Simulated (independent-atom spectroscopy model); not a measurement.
Mo₂S₃: electron backscattering and penetration

Material: Mo₂S₃, density 5.807 g/cm³ (from a cell in the Crystallography Open Database). Simulated by single-scattering Monte Carlo in a thick homogeneous target (6000 tracks per energy, so values carry statistical noise): Dirac partial-wave elastic cross sections of free atoms and continuous slowing down by the Joy-Luo formula, without straggling or secondary electrons. Tracks are followed down to 3 % of the beam energy or 100 eV, whichever is larger.

Input settings:

```yaml
task: "sem"
elements: ["Mo", "S"]
counts: [2, 3]
density: 5.807   # g/cm^3
beam_energy: [7, 10, 50]   # keV
tilt: 0   # deg
```

Beam tilt 0° from the normal.

```
beam (keV)  backscatter coefficient  mean exit energy / beam energy  depth holding 99 % of tracks (nm)  median deposition depth (nm)  radius holding 90 % of exits (nm)
         7                     0.31                            0.70                                290                            91                                150
        10                     0.31                            0.70                                500                           160                                270
        50                     0.31                            0.69                               7200                          2200                               4200
```

Run: 1.9 s of CPU time on 1 thread of Intel(R) Xeon(R) Processor @ 2.60GHz (shared host), peak memory 0.87 GiB.
